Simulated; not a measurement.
Starting structure of a cell relaxation (symmetry kept):

```
CELL_PARAMETERS angstrom
0.00000 3.23206 3.23206
3.23206 0.00000 3.23206
3.23206 3.23206 0.00000
ATOMIC_POSITIONS crystal
Tl 0.00000 0.00000 0.00000
Cl 0.50000 0.50000 0.50000
```

The calculation used an electronic-structure code, DFT PBEsol, scalar-relativistic, plane waves, PAW.

Settings: cutoff 420 eV, Γ-centred mesh 8×8×8 on the computed 2-atom cell, Gaussian smearing of 0.02 eV; no spin polarisation.

What does it relax to?

The volume drops by 2.00 Å³/atom to 31.76 Å³/atom, and the energy falls by 8.1 meV/atom. Final structure:
Space group Fm-3m (No. 225). a = 6.334 Å, b = 6.334 Å, c = 6.334 Å, α = 90.00°, β = 90.00°, γ = 90.00°
| atom | site | symmetry | x | y | z |
| --- | --- | --- | --- | --- | --- |
| Tl | 4a | m-3m | 0.0000 | 0.0000 | 0.0000 |
| Cl | 4b | m-3m | 0.5000 | 0.0000 | 0.0000 |

Spin–orbit coupling is left out, which can shift energies with elements as heavy as these.

This rock-salt form isn't the usual stable structure of the compound.

Cost: 1 run of about 0.25 core-minutes, on Arm Neoverse N1 (shared hosts).